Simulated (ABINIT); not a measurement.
Input of an ABINIT 10.8.3 (patched build) run:

The input run.abi:

```
# Pseudopotentials
pp_dirpath "./"
pseudos "Cs.LDA_PW-JTH.xml, I.LDA_PW-JTH.xml"

# Structure
acell 3*1.0 Angstrom
rprim
     4.5667000000     0.0000000000     0.0000000000
     0.0000000000     4.5667000000     0.0000000000
     0.0000000000     0.0000000000     4.5667000000
ntypat 2
znucl 55 53
natom 2
typat 1 2
xcart
     0.0000000000     0.0000000000     0.0000000000
     4.3149061467     4.3149061467     4.3149061467

# Plane-wave basis
ecut 20.0
pawecutdg 40.0

# k points
kptopt 1
ngkpt 8 8 8
nshiftk 1
shiftk 0.0 0.0 0.0

# Exchange and correlation
ixc 7

# Bands and occupations
nband 12
occopt 3
tsmear 0.00183747

# SCF cycle
nstep 100
tolvrs 1.0e-9

# Output
iomode 3
prtwf 0
prtden 0
prteig 0
prtebands 0
enunit 1
```

Potentials or basis: JTH PAW LDA v2.0.

The run is started by

```console
$ abinit run.abi > log 2>&1
```

Problem. Predict the band gap on the k mesh.

Solution. 3.51 eV, indirect (least direct gap 3.61 eV).

Caveat: spin-orbit coupling is left out, which moves the levels of the heavy elements. A k mesh can miss the band edges.

Cost: the LDA single point behind this (2 atoms in its input) took 20 s (wall time) on one thread of Arm Neoverse V2. The host was shared with other jobs.
